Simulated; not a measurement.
Run on TbSe (Fm-3m) — collinear moments without spin–orbit coupling

Theory: DFT, PBE, all-electron LAPW, scalar-relativistic.

Command: `dft run input.yaml --threads 4 --pin off --max-ram 8192MiB --backend cpu --events-out ev --progress --plain --runs-dir out`

```yaml
crystal:
  lattice:
    - [0.0, 2.8705, 2.8705]
    - [2.8705, 0.0, 2.8705]
    - [2.8705, 2.8705, 0.0]
  atoms:
    - { symbol: Tb, position: [0.0, 0.0, 0.0], spin: 5.6 }
    - { symbol: Se, position: [0.5, 0.5, 0.5] }
magnetization:
  spin_polarized: true
kpoints:
  mp_grid: { grid: [9, 9, 9] }
scf:
  occupations: { method: fermi_dirac, width: 0.025 }
  convergence: { dr2_threshold: 1.0e-09 }
hamiltonian:
  xc: pbe
  pseudopotentials: { kind: all_electron, lapw: { basis_error: 0.00025 } }
output:
  eigenvalues: false
checkpoint:
  write: state
  compress: false
  write_every: 100000
```

Output:

```
Warning: where this run starts from atoms, the 4f shell of Tb (site 0, from 0) starts with a moment of 6.00 μB, by Hund's first rule and in the place of the 5.60 μB that the deck gives it, the electrons of either spin spread evenly over its orbitals. The first iterations hold it so, then one of them chooses the order of the orbitals in the run's own bands; that SCF has its whole band count from th …
settings of this run that can trade accuracy for cost: output.eigenvalues: false. Do not mix this run's numbers with those of runs without the same settings; the input reference describes each key
LAPW: plane waves up to 8.442 Å⁻¹, error target 2.5e-4 eV per atom; small_component_spin mean_spin; Se in spheres of 1.346 Å, 24 of its electrons in bands, Dirac shells []; Tb in spheres of 1.524 Å, 35 of its electrons in bands, Dirac shells [] (how accurate: hamiltonian.pseudopotentials.lapw.basis_error, Limitations)
Engine: dft
Pseudopotentials: kind: all_electron
Pseudopotential: Tb, LAPW, valence charge 35, lapw/all_electron/scalar/gaussian/Tb, Koelling and Harmon's equation, gaussian nucleus
Pseudopotential: Se, LAPW, valence charge 24, lapw/all_electron/scalar/gaussian/Se, Koelling and Harmon's equation, gaussian nucleus
Functional definition: PBE
  parameter kappa = 0.804
  parameter beta = 0.06672455060314922
  exchange = pbe_x(kappa = kappa, mu = beta*pi^2/3)
  correlation = pbe_c(beta = beta)
Crystal: 2 atoms, lattice volume = 47.305 Å³
Basis set: ecut = 271.49543068205236 eV, 531 PW (Γ), exchange–correlation at level 2
Bands: 39, of which v1, the nominal top of the filled ones, is band 30 counted from 1 (29 counted from 0)
Symmetry: 48 space group operations
Space group: Fm-3m (ITA 225), of the structure as read, at distance tolerance 3.6e-5 Å
Magnetic group: BNS 225.116 (UNI 1618), of the structure as read, at distance tolerance 3.6e-5 Å
k-points: 35 of 729
Non-local potential: Tb, projectors of the file, none
Non-local potential: Se, projectors of the file, none
Initial density: superposition of atomic densities (chi_scale 0.1, normalization cell)
Initial wavefunctions: plane waves of lowest kinetic energy (no species holds an atomic orbital)
Functional: x = pbe(κ = 0.804, μ = 0.2195149727645171), c = pbe(β = 0.06672455060314922)
iter 1 solved again at ethr=5.14e-4 eV; its pass at ethr=1.00e-1 eV (dr2=3.03e-1 eV) is discarded
SCF iter   1: F=—  HF=-384728.260367 eV  |F-HF|=—  |Δ(HF+E_count)|=         —  Δρ=8.53e-3 (↑8.51e-3 ↓8.53e-3)  dr2=2.70e-1  dr2_m=7.88e-4  M=5.878 μB ∫|m|=5.979 μB  β_m=0.30  ethr=5.14e-4  ⟨swp⟩=2.3  Hψ=16574  notcnv=0
preconditioner: auto → Kerker (q_TF=auto, 2.831 Å⁻¹)  [metal: Δε(μ)=0.003 eV  Ē_g=12.873 eV  σ=0.025 eV  W_gap=0.03  n_scr=14 (ndim 8)  ℏωp=25.9 eV  f_vac=0.000  D(μ)=28.28/eV (n_scr^D=892)]
spin=Collinear: Kerker preconditioning applied to the charge; magnetization (m = ρ↑ − ρ↓) channel mixes plain (no charge-response kernel on spin).
SCF iter   2: F=—  HF=-384727.998928 eV  |F-HF|=—  |Δ(HF+E_count)|=   2.61e-1  Δρ=7.42e-3 (↑7.42e-3 ↓7.16e-3)  dr2=2.04e-1  dr2_m=5.88e-4  M=5.859 μB ∫|m|=5.971 μB  β_m=0.53  ethr=4.58e-4  ⟨swp⟩=2.0  Hψ=8355  notcnv=0
SCF iter   3: F=—  HF=-384728.090493 eV  |F-HF|=—  |Δ(HF+E_count)|=   9.16e-2  Δρ=4.07e-3 (↑4.07e-3 ↓3.52e-3)  dr2=4.97e-2  dr2_m=6.99e-4  M=5.799 μB ∫|m|=5.905 μB  β_m=0.50  ethr=3.46e-4  ⟨swp⟩=2.0  Hψ=8538  notcnv=0
SCF iter   4: F=—  HF=-384727.800371 eV  |F-HF|=—  |Δ(HF+E_count)|=   2.90e-1  Δρ=3.21e-3 (↑3.21e-3 ↓2.56e-3)  dr2=2.91e-2  dr2_m=5.41e-4  M=5.765 μB ∫|m|=5.886 μB  β_m=0.17  ethr=8.42e-5  ⟨swp⟩=2.0  Hψ=8397  notcnv=0
SCF iter   5: F=—  HF=-384727.744234 eV  |F-HF|=—  |Δ(HF+E_count)|=   5.61e-2  Δρ=2.54e-3 (↑2.54e-3 ↓2.03e-3)  dr2=1.78e-2  dr2_m=3.95e-4  M=5.725 μB ∫|m|=5.859 μB  β_m=0.45  ethr=4.94e-5  ⟨swp⟩=2.0  Hψ=7843  notcnv=0
SCF iter   6: F=—  HF=-384727.674491 eV  |F-HF|=—  |Δ(HF+E_count)|=   6.97e-2  Δρ=5.71e-4 (↑5.29e-4 ↓5.71e-4)  dr2=6.91e-4  dr2_m=4.22e-5  M=5.624 μB ∫|m|=5.783 μB  β_m=0.53  ethr=3.01e-5  ⟨swp⟩=2.0  Hψ=8439  notcnv=0
SCF iter   7: F=—  HF=-384727.665702 eV  |F-HF|=—  |Δ(HF+E_count)|=         —  Δρ=1.84e-3 (↑4.77e-4 ↓1.84e-3)  dr2=1.46e-3  dr2_m=3.58e-4  M=5.637 μB ∫|m|=5.742 μB  β_m=0.53  ethr=1.17e-6  ⟨swp⟩=2.3  Hψ=8137  notcnv=0
Mixer restart at iter 7: flushing history
SCF iter   8: F=—  HF=-384727.731626 eV  |F-HF|=—  |Δ(HF+E_count)|=         —  Δρ=9.47e-4 (↑4.93e-4 ↓9.47e-4)  dr2=3.67e-4  dr2_m=1.51e-4  M=5.661 μB ∫|m|=5.773 μB  β_m=0.53  ethr=1.17e-6  ⟨swp⟩=3.0  Hψ=9230  notcnv=0
Mixer restart at iter 8: flushing history
SCF iter   9: F=—  HF=-384727.760836 eV  |F-HF|=—  |Δ(HF+E_count)|=         —  Δρ=1.01e-3 (↑3.49e-4 ↓1.01e-3)  dr2=1.42e-3  dr2_m=5.91e-5  M=5.635 μB ∫|m|=5.744 μB  β_m=0.53  ethr=6.22e-7  ⟨swp⟩=3.0  Hψ=8955  notcnv=0
[...]
the basis was enlarged: its passes take 6.9 MiB over the memory plan, 4 of 4 planned eigensolver slots
[...]
SCF 1 converged in 24 iterations: F = -384727.800324 eV  dr2 = 7.06e-13
Symmetry: 2 space group operations
k-points: 365 of 729
[...]
iteration 7: the lowest order of the open f orbitals that was found in this iteration's bands is taken; the next order that was found lies 17 meV over it there
[...]
the basis was enlarged: its passes take 7.1 MiB over the memory plan, 4 of 4 planned eigensolver slots
[...]
SCF iter  27: F=—  HF=-384727.815801 eV  |F-HF|=—  |Δ(HF+E_count)|=   7.57e-9  Δρ=3.13e-7 (↑1.97e-7 ↓3.13e-7)  dr2=1.38e-10  dr2_m=7.08e-12  M=5.571 μB ∫|m|=5.705 μB  β_m=1.00  ethr=6.97e-12 (applied; sched 1.00e-12)  ⟨swp⟩=2.0  Hψ=83371  notcnv=0
SCF iter  28: F=—  HF=-384727.815801 eV  |F-HF|=—  |Δ(HF+E_count)|=   1.78e-8  Δρ=2.49e-7 (↑1.72e-7 ↓2.49e-7)  dr2=5.87e-11  dr2_m=9.13e-12  M=5.571 μB ∫|m|=5.705 μB  β_m=0.64  ethr=6.97e-12 (applied; sched 1.00e-12)  ⟨swp⟩=2.0  Hψ=83371  notcnv=0
SCF iter  29: F=—  HF=-384727.815801 eV  |F-HF|=—  |Δ(HF+E_count)|=   7.83e-8  Δρ=2.48e-7 (↑8.42e-8 ↓2.48e-7)  dr2=3.52e-11  dr2_m=7.34e-12  M=5.571 μB ∫|m|=5.705 μB  β_m=0.33  ethr=7.68e-12 (applied; sched 1.00e-12)  ⟨swp⟩=3.0  Hψ=90939  notcnv=0
SCF iter  30: F=—  HF=-384727.815801 eV  |F-HF|=—  |Δ(HF+E_count)|=   7.21e-8  Δρ=1.77e-7 (↑9.36e-8 ↓1.77e-7)  dr2=3.44e-11  dr2_m=2.45e-12  M=5.571 μB ∫|m|=5.705 μB  β_m=0.31  ethr=7.73e-12 (applied; sched 1.00e-12)  ⟨swp⟩=3.0  Hψ=91341  notcnv=0
SCF iter  31: F=—  HF=-384727.815801 eV  |F-HF|=—  |Δ(HF+E_count)|=   8.09e-8  Δρ=1.40e-7 (↑5.56e-8 ↓1.40e-7)  dr2=8.49e-12  dr2_m=1.94e-12  M=5.571 μB ∫|m|=5.705 μB  β_m=0.86  ethr=7.85e-12 (applied; sched 1.00e-12)  ⟨swp⟩=3.0  Hψ=92813  notcnv=0
SCF iter  32: F=—  HF=-384727.815801 eV  |F-HF|=—  |Δ(HF+E_count)|=   7.00e-8  Δρ=1.51e-7 (↑8.75e-8 ↓1.51e-7)  dr2=1.31e-11  dr2_m=3.30e-12  M=5.571 μB ∫|m|=5.705 μB  β_m=0.93  ethr=7.97e-12 (applied; sched 1.00e-12)  ⟨swp⟩=3.1  Hψ=93084  notcnv=0
SCF iter  33: F=—  HF=-384727.815801 eV  |F-HF|=—  |Δ(HF+E_count)|=   2.56e-9  Δρ=1.07e-7 (↑5.63e-8 ↓1.07e-7)  dr2=4.98e-12  dr2_m=1.62e-12  M=5.571 μB ∫|m|=5.705 μB  β_m=0.96  ethr=6.97e-12 (applied; sched 1.00e-12)  ⟨swp⟩=2.0  Hψ=83395  notcnv=0
SCF iter  34: F=—  HF=-384727.815801 eV  |F-HF|=—  |Δ(HF+E_count)|=   2.27e-9  Δρ=9.60e-8 (↑3.53e-8 ↓9.60e-8)  dr2=4.16e-12  dr2_m=1.00e-12  M=5.571 μB ∫|m|=5.705 μB  β_m=0.98  ethr=6.97e-12 (applied; sched 1.00e-12)  ⟨swp⟩=2.4  Hψ=83721  notcnv=0
SCF iter  35: F=—  HF=-384727.815801 eV  |F-HF|=—  |Δ(HF+E_count)|=   2.10e-9  Δρ=1.63e-7 (↑6.35e-8 ↓1.63e-7)  dr2=3.63e-11  dr2_m=1.75e-12  M=5.571 μB ∫|m|=5.705 μB  β_m=0.99  ethr=6.97e-12 (applied; sched 1.00e-12)  ⟨swp⟩=2.0  Hψ=83371  notcnv=0
SCF iter  36: F=—  HF=-384727.815801 eV  |F-HF|=—  |Δ(HF+E_count)|=  9.90e-10  Δρ=1.19e-7 (↑4.17e-8 ↓1.19e-7)  dr2=1.10e-11  dr2_m=1.03e-12  M=5.571 μB ∫|m|=5.705 μB  β_m=1.00  ethr=6.97e-12 (applied; sched 1.00e-12)  ⟨swp⟩=2.0  Hψ=83371  notcnv=0
SCF iter  37: F=—  HF=-384727.815801 eV  |F-HF|=—  |Δ(HF+E_count)|=   2.04e-9  Δρ=1.01e-7 (↑6.06e-8 ↓1.01e-7)  dr2=1.01e-11  dr2_m=1.01e-12  M=5.571 μB ∫|m|=5.705 μB  β_m=1.00  ethr=6.97e-12 (applied; sched 1.00e-12)  ⟨swp⟩=2.0  Hψ=83371  notcnv=0
SCF iter  38: F=—  HF=-384727.815801 eV  |F-HF|=—  |Δ(HF+E_count)|=   1.51e-9  Δρ=8.76e-8 (↑2.28e-8 ↓8.76e-8)  dr2=5.24e-12  dr2_m=6.79e-13  M=5.571 μB ∫|m|=5.705 μB  β_m=1.00  ethr=6.97e-12 (applied; sched 1.00e-12)  ⟨swp⟩=2.0  Hψ=83371  notcnv=0
SCF iter  39: F=—  HF=-384727.815801 eV  |F-HF|=—  |Δ(HF+E_count)|=   2.68e-9  Δρ=7.90e-8 (↑1.59e-8 ↓7.90e-8)  dr2=2.34e-12  dr2_m=6.47e-13  M=5.571 μB ∫|m|=5.705 μB  β_m=1.00  ethr=6.97e-12 (applied; sched 1.00e-12)  ⟨swp⟩=2.0  Hψ=83374  notcnv=0
SCF iter  40: F=-384727.815801 eV  HF=-384727.815801 eV  |F-HF|=4.66e-10  |Δ(HF+E_count)|=   4.83e-9  Δρ=1.59e-7 (↑7.27e-8 ↓1.59e-7)  dr2=8.48e-12  dr2_m=4.89e-12  M=5.571 μB ∫|m|=5.705 μB  ethr=6.97e-12 (applied; sched 1.00e-12)  ⟨swp⟩=2.1  Hψ=83483  notcnv=0
SCF 2 converged in 40 iterations: F = -384727.815801 eV  dr2 = 8.48e-12
SCF converged after 40 iterations
Magnetization: 5.5708 μB (32.2854 up, 26.7146 down)
Absolute magnetization: 5.7051 μB (∫|ρ↑−ρ↓|)
Spin contamination: 0.1022 ħ² per cell (⟨S²⟩ above its minimum at these occupations)
Per-site moments (μB) at R_I (Å): [(5.630317629530172, 1.5241192771681629), (-0.027919159751405687, 1.3463806800580538)]
Free energy (F): -384727.815801 eV
Harris-Foulkes:  -384727.815801 eV  (|F-HF|=4.66e-10)
Internal energy: -384727.807056 eV  (E = F + TS)
E sigma→0 (E₀):  -384727.811429 eV
Entropy (-TS):   -0.008745 eV (-4.372 meV/atom)
Fermi energy:    15.983249 eV
--- Per-component energies (eV) ---
  E_band       = -4294.370364
  E_kinetic    = 414954.358203
  E_xc         = -9394.898691
  E_electrostatic = -790287.266568  (all electrons and nuclei)
  E_smearing   = -0.008745  (= −TS)
  E_closure    = 0.000000  (closes the sum)
  E_atoms      = -384712.466600  (free atoms, spherical and without spin; not in F)
  Σ components = -384727.815801   (vs F -384727.815801, Δ=0.00e0)
  Basis errors (estimates in eV, not in F): energy 1.0e-4 per atom: plane waves 8.6e-5 (4.6e-5 summed), levels above the bands 1.7e-122, relativity 1.2e-7, radial functions 1.5e-5, core shells 2.7e-7; eigenvalues (radial functions only) 3.4e-7; not estimated: angular momenta, meshes, grids; target (lapw.basis_error) 2.5e-4; muffin-tin radii Se 1.346 Å, Tb 1.524 Å
settings of this run that can trade accuracy for cost: output.eigenvalues: false. Do not mix this run's numbers with those of runs without the same settings; the input reference describes each key
```

Site moments (μB): Tb1 5.63, Se2 -0.03. Cell moment 5.57 μB.

The magnetic group in the log treats spin as a scalar label, without spin–orbit coupling.

The program warned that a lower magnetic state may exist. Without U a semilocal functional puts the f levels too near the Fermi level, which can change moments and the order of magnetic states; site and cell moments are spin moments. With open f shells a run can end in a state that isn't the lowest. The state reached may lie above the lowest one, so it isn't offered as the ground state. The magnetic state is the one that this cell and start allow. It needn't be the compound's measured order, which may need a larger cell or be absent.

It took 5.7 min on 4 threads of Arm Neoverse V1, with other jobs on the host, peak memory 2.5 GiB.
